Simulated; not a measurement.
# Notes on a calculation: LuF₃

The computed numbers are results of r²SCAN, scalar-relativistic (no spin polarisation) in a plane-wave PAW code at 500 eV, Γ-centred 8×8×6 mesh, 0.05 eV Gaussian smearing. The datasets are the program's generated set soft_2.

The chain of runs began from a structure of the Materials Project database, expanded in volume; all values here are this work's own. Such entries can be computed or ordered models and not known phases.

Starting cell:

```
F Lu
1.0
     3.81589    0.00000    0.00000
    -1.90794    3.30465    0.00000
     0.00000    0.00000    4.20719
F Lu
3 1
Direct
  0.33333 0.66667 0.60999
  0.66667 0.33333 0.39001
  0.00000 0.00000 0.00000
  0.00000 0.00000 0.50000
```

The first steps of the search for zero pressure:

```csv
run,level,k-mesh,kind,V (Å³/atom),P (GPa),gap on the mesh (eV)
1,"PBE, 420 eV",6×6×6,cell and atoms relaxed,14.36,0.2,6.74
2,r²SCAN,8×8×6,"shape and atoms relaxed, volume fixed",14.36,-3.5,7.26
```

At which volume does r²SCAN reach zero pressure?

About 13.8 Å³/atom, about 4 % over the start.

The steps that followed:

```csv
run,level,k-mesh,kind,V (Å³/atom),P (GPa),E − E(final) (meV/atom),gap on the mesh (eV)
3,r²SCAN,8×8×6,"shape and atoms relaxed, volume fixed",14.03,-1.4,0.9,7.27
4,r²SCAN,8×8×6,"shape and atoms relaxed, volume fixed",13.83,-0.1,0.0,7.28
```

The final structure (symmetry read at 0.01 Å). Symmetry: P-3m1, No. 164, trigonal system. The conventional cell has a = 3.868 Å, b = 3.868 Å, c = 4.269 Å, α = 90.00°, β = 90.00°, γ = 120.00°. F (site symmetry 3m) has 3 Lu at 2.28 Å and 3 F at 2.42 Å as nearest neighbours. Around F (site symmetry -3m) lie 2 Lu at 2.13 Å. Around Lu (site symmetry -3m) lie 8 F at 2.13 to 2.28 Å. (Shells end 15 % past the nearest neighbour.)

At the final geometry the gap, band path included, is 7.26 eV. The equation of state gives B0 = 94 GPa and B0′ = 3.9. The elastic tensor is positive definite (smallest eigenvalue 18.2 GPa). Against the elements' standard states, run alike and uncorrected, the formation energy is -4.33 eV/atom. The runs in the table took roughly 1.5 core-minutes.

**Reading the result.**

Formal charges F⁻, Lu³⁺ balance and leave closed shells on every ion, so a band insulator is expected, and the gap is 7.26 eV.

Within 0.6 eV of the edges the projected states are 74 % Lu 4f at the top of the valence band and 78 % Lu 6s at the bottom of the conduction band. 

Shannon's ionic radii give a check on the bond lengths: Lu³⁺ with 8 neighbours 0.98 Å + F⁻ 1.33 Å (six-fold value) = 2.31 Å against a computed mean of 2.24 Å. Sums and bonds agree within 3 %, so ion sizes set the bond lengths.

Bader charges against formal ones: F −0.80 (−1), Lu +2.40 (+3). The cations give up 80 % of the formal charge; Bader charges stay under formal ones because the anions' density reaches into the cations' basins, though a share this high marks a strongly ionic bond.

Kohn–Sham gaps of semilocal functionals lie under measured ones, often by a third or more. Scalar-relativistic only: spin–orbit splittings of the heavy atoms' levels are missing.
